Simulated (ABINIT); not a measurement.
The system is Li2O.

```
O Li
1.0
     0.00000    2.32685    2.32685
     2.32685    0.00000    2.32685
     2.32685    2.32685    0.00000
O Li
1 2
Direct
  0.00000 0.00000 0.00000
  0.25000 0.25000 0.25000
  0.75000 0.75000 0.75000
```

The cell comes from a database or a generator and needn't be the stable form of this composition.

Base run:

| Property | Result |
| --- | --- |
| Program | ABINIT 10.8.3 (patched build) |
| Functional | revPBE |
| Potentials or basis | JTH PAW PBE v2.0 |
| Cutoff | 762 eV |
| k mesh | 10 × 10 × 10 |
| Occupations | fermi-dirac, width 0.05 eV |
| Spin | no spin polarisation |

Its results: band gap on the k mesh 5.04 eV, indirect (least direct gap 5.15 eV); pressure 1.3 GPa.

Q: The run is repeated on the same cell with these changes: functional from revPBE to PW91. What comes out?

A: Band gap on the k mesh 4.97 eV, indirect (least direct gap 5.11 eV); pressure -1.8 GPa.

PW91 binds more tightly than revPBE, so the same cell stands under less pressure.

Caveats: the PAW data sets were made with another functional, which shifts forces and pressure a little.

A k mesh can miss the band edges.

Wall-clock times with 3 atoms in the input: revPBE single point, 16 s; PW91 single point, 22 s. They ran on one thread of Arm Neoverse V2. Launch command: `abinit run.abi > log 2>&1`. Each time covers all that its run computed. The hosts were shared with other jobs, which can slow a run.
